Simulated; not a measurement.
Single points with PBE, PAW, spin-restricted, at the geometries given.

**Question.** Rank them by the largest force on an atom, smallest first.
A.
LaMg2Pd (420 eV, 8×8×4 mesh on the cell that ran, as a rule the primitive one, fermi-dirac 0.1 eV)
```
Pd La Mg
1.0
     4.50226    0.00000    0.00000
     2.25113   -5.28745    0.00000
     0.00000    0.00000   -8.06529
Pd La Mg
2 2 4
Direct
  0.77164 0.45672 0.75000
  0.22836 0.54328 0.25000
  0.05961 0.88078 0.75000
  0.94039 0.11922 0.25000
  0.35019 0.29962 0.94470
  0.64981 0.70038 0.44470
  0.64981 0.70038 0.05530
  0.35019 0.29962 0.55530
```
B.
LaPt5 (420 eV, 7×7×8 mesh on the cell that ran, as a rule the primitive one, fermi-dirac 0.1 eV)
```
La Pt
1.0
     2.71603    4.70430    0.00000
    -2.71603    4.70430    0.00000
     0.00000    0.00000    4.41342
La Pt
1 5
Direct
  0.00000 0.00000 0.00000
  0.33330 0.33340 0.00000
  0.66660 0.66670 0.00000
  0.50000 0.50000 0.50000
  0.50000 0.00000 0.50000
  0.00000 0.50000 0.50000
```
C.
Ca2Cu3S2O2 (420 eV, 9×9×9 mesh on the cell that ran, as a rule the primitive one, fermi-dirac 0.1 eV)
Space group I4/mmm (No. 139). a = 3.774 Å, b = 3.774 Å, c = 17.540 Å, α = 90.00°, β = 90.00°, γ = 90.00°
| atom | site | symmetry | x | y | z |
| --- | --- | --- | --- | --- | --- |
| Ca | 4e | 4mm | 0.0000 | 0.0000 | 0.5921 |
| Cu | 2a | 4/mmm | 0.0000 | 0.0000 | 0.0000 |
| S | 4e | 4mm | 0.5000 | 0.5000 | 0.6710 |
| Cu | 4d | -4m2 | 0.0000 | 0.5000 | 0.7500 |
| O | 4c | mmm. | 0.5000 | 0.0000 | 0.0000 |

**Answer.** B (0.00 eV/Å), A (0.22 eV/Å), C (0.70 eV/Å).

Origins: Ca2Cu3S2O2, a known structure type with other elements, at an estimated volume; LaMg2Pd, a known structure type with other elements, at an estimated volume; LaPt5, a database entry at a rescaled volume. Caveats for one or more cells: odd electron count without spin polarisation, so a magnetic state may lie lower.

Timing: 3 timed runs behind this (inputs of 6 to 9 atoms) needed 56 to 95 s of wall time each, on one thread (processor not recorded). The program was a development build.
